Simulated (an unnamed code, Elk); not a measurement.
## Density of states of Ag

```cif
data_structure
_symmetry_space_group_name_H-M 'P 1'
_symmetry_Int_Tables_number 1
_cell_length_a 2.9300
_cell_length_b 2.9300
_cell_length_c 4.7900
_cell_angle_alpha 90.000
_cell_angle_beta 90.000
_cell_angle_gamma 120.000
_cell_volume 35.61
loop_
_atom_site_label
_atom_site_type_symbol
_atom_site_fract_x
_atom_site_fract_y
_atom_site_fract_z
_atom_site_occupancy
Ag1 Ag 0.33333 0.66667 0.25000 1
Ag2 Ag 0.66667 0.33333 0.75000 1
```

The runs use the primitive cell with vectors (2.930, 0.000, 0.000), (-1.465, 2.537, 0.000), (0.000, 0.000, 4.790) Å, to which the k mesh refers.

The cell is COD entry 1509145, as deposited and not checked against the literature; nothing was relaxed.

These are results of DFT, PBE, all-electron APW+lo, Dirac cores, scalar-relativistic bands in Elk 11.2.3 with local patches, not measurements.

Sampling and basis: a Γ-centred 11×11×6 k mesh, Fermi–Dirac smearing of 0.0816 eV, R·Kmax = 8 on the mean sphere radius, lmax = 10, no spin polarisation; the unnamed code's LAPW agrees with Elk's plain run of this crystal in finding no gap (where the two part, Elk's levels and gaps are left out).

States per eV and cell, averaged over 0.6 eV, from -7.8 to 6.4 eV, with energies (bin centres) from the Fermi level; empty bins are left out. The partial columns, the largest 4 alone, are parts inside the muffin-tin spheres by angular momentum, or the part between the spheres (interstitial), summed over atoms of an element.

```
E (eV)  total  Ag d  interstitial  Ag s  Ag p
  -7.6   0.02  0.00          0.01  0.01  0.00
  -7.1   0.15  0.00          0.07  0.07  0.00
  -6.5   0.68  0.29          0.20  0.17  0.02
  -5.9   4.88  3.55          0.86  0.38  0.09
  -5.3   5.72  4.70          0.74  0.15  0.12
  -4.8   6.38  5.56          0.60  0.08  0.12
  -4.2   6.80  6.06          0.51  0.08  0.14
  -3.6   5.75  5.37          0.26  0.04  0.07
  -3.0   5.31  5.08          0.15  0.04  0.03
  -2.4   0.52  0.32          0.09  0.06  0.04
  -1.9   0.47  0.22          0.11  0.07  0.06
  -1.3   0.49  0.19          0.14  0.08  0.08
  -0.7   0.55  0.17          0.18  0.09  0.11
  -0.1   0.60  0.16          0.21  0.09  0.14
   0.5   0.58  0.14          0.21  0.08  0.15
   1.0   0.53  0.11          0.19  0.07  0.15
   1.6   0.54  0.11          0.20  0.07  0.16
   2.2   0.54  0.11          0.20  0.07  0.16
   2.8   0.55  0.11          0.20  0.07  0.17
   3.3   0.31  0.06          0.11  0.04  0.09
   3.9   0.22  0.05          0.08  0.05  0.05
   4.5   0.39  0.08          0.12  0.12  0.06
   5.1   0.93  0.18          0.30  0.28  0.16
   5.7   0.96  0.17          0.32  0.27  0.18
   6.2   0.86  0.14          0.30  0.22  0.19
```

(1) Where is the centre of the filled Ag d states between -15 eV and the top of the filled states?

Answers

(1) -4.30 eV from the Fermi level.

Wall time with 2 atoms in the input: unnamed code, 38 s on one thread of AMD EPYC 7B13 (Zen 3, shared with other jobs). The unnamed code was a development build.
